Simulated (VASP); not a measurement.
Crystal: InCl.

```xyz
4
Lattice="2.2057 -6.2199 0.0000 2.2057 6.2199 0.0000 0.0000 0.0000 4.5441" Properties=species:S:1:pos:R:3 pbc="T T T"
In    2.2057    1.4134    1.1365
In    2.2057   -1.4134    3.4086
Cl    2.2057    4.2851    1.2083
Cl    2.2057   -4.2851    3.4804
```

The cell comes from a database or a generator and needn't be the stable form of this composition.

* Program: VASP 6.6.1
* Task: relaxation of cell and atoms
* Functional: PBEsol
* Potentials or basis: VASP PAW PBE potentials, release 64 (In_d, Cl)
* Cutoff: 600 eV
* k mesh: 4 × 4 × 2
* Occupations: gaussian, width 0.02 eV
* Spin: no spin polarisation

At the start: pressure -2.2 GPa; volume 31.17 Å³/atom.

Question: Where does the relaxation end?

Answer: Over 25 steps the energy falls by 29.6 meV/atom and the volume is 27.39 Å³/atom (-12.1 %); space group Cmcm (No. 63, to 0.05 Å).

Step by step:
| step | energy change (eV) | largest force (eV/Å) | pressure (GPa) | volume (Å³) |
| --- | --- | --- | --- | --- |
| 1 | 0.0000 | 0.0889 | -2.18 | 124.69 |
| 2 | -0.0759 | 0.1238 | -0.96 | 117.20 |
| 3 | -0.0886 | 0.2513 | -0.11 | 113.31 |
| 4 | -0.0886 | 0.2607 | -0.04 | 113.05 |
| 5 | -0.0968 | 0.2197 | -0.02 | 112.30 |
| 6 | -0.1104 | 0.0985 | 0.13 | 110.06 |
| 7 | -0.1111 | 0.0649 | 0.19 | 109.42 |
| 8 | -0.1151 | 0.0280 | -0.08 | 110.05 |
| 9 | -0.1155 | 0.0367 | -0.18 | 110.31 |
| 10 | -0.1166 | 0.0206 | 0.05 | 109.45 |
| 11 | -0.1166 | 0.0214 | 0.04 | 109.49 |
| 12 | -0.1169 | 0.0183 | 0.02 | 109.58 |
| 13 | -0.1176 | 0.0182 | -0.03 | 109.84 |
| 14 | -0.1175 | 0.0185 | -0.13 | 110.34 |
| 15 | -0.1178 | 0.0182 | -0.07 | 110.06 |
| 16 | -0.1180 | 0.0141 | -0.01 | 109.80 |
| 17 | -0.1181 | 0.0192 | 0.04 | 109.59 |
| 18 | -0.1181 | 0.0092 | 0.00 | 109.67 |
| 19 | -0.1181 | 0.0070 | -0.02 | 109.69 |
| 20 | -0.1182 | 0.0047 | -0.01 | 109.62 |
| 21 | -0.1182 | 0.0051 | 0.02 | 109.47 |
| 22 | -0.1182 | 0.0063 | 0.00 | 109.54 |
| 23 | -0.1182 | 0.0078 | -0.02 | 109.62 |
| 24 | -0.1182 | 0.0071 | -0.02 | 109.58 |
| 25 | -0.1182 | 0.0039 | -0.01 | 109.55 |

Final structure:
```
In Cl
1.0
     2.19887   -5.92409    0.00000
     2.19887    5.92409    0.00000
     0.00000    0.00000    4.20510
In Cl
2 2
Direct
  0.39225 0.60775 0.25725
  0.60775 0.39225 0.75725
  0.15424 0.84576 0.25875
  0.84576 0.15424 0.75875
```

Caveat: the k mesh is coarse (spacing up to 0.69 Å⁻¹), so the values aren't converged; the PAW data sets were made with another functional, which shifts forces and pressure a little.

The PBEsol cell relaxation behind this (4 atoms in its input) took 12 min of wall time on one MPI rank of Intel Xeon 6975P-C (Granite Rapids). Launch command: `mpirun -np 1 vasp_std > vasp.out`. The host was shared with other jobs.
